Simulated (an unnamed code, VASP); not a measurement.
# One calculation of Ir, two programs

```xyz
2
Lattice="2.7369 0.0000 0.0000 -1.3684 2.3702 0.0000 0.0000 0.0000 4.4504" Properties=species:S:1:pos:R:3 pbc="T T T"
Ir    1.3684    0.7901    3.3378
Ir    0.0000    1.5801    1.1126
```

Alike in both runs: functional BLYP; dispersion D3(BJ); k mesh 12 × 12 × 7; occupations fermi-dirac, width 0.01 eV; no spin polarisation.

The unnamed code relaxed the structure, and its values are those at the end. VASP's run is a single point on that final structure, the one shown.

|  | VASP | unnamed code |
| --- | --- | --- |
| version | VASP 6.6.1 | unnamed code |
| potentials or method | VASP PAW PBE potentials, release 64 (Ir) | plane waves, PAW |
| plane-wave cutoff (eV) | 520 | 470 |
| valence electrons in the cell | 18 | 34 |

```tsv
	VASP	unnamed code	unnamed code less VASP
pressure (GPa)	3.1	0.0	-3.05
dispersion energy (meV/atom)	-1689.6	-1689.8	-0.19
```

The two sets of potentials don't hold the same shells in valence. The unnamed code warned: «stress_scf_threshold_loose».

Caveats: the PAW data sets were made with another functional, which shifts forces and pressure a little (VASP); pairwise dispersion overbinds metals, which lowers pressure and volume. Spin-orbit coupling is left out, which matters for the levels of Ir.
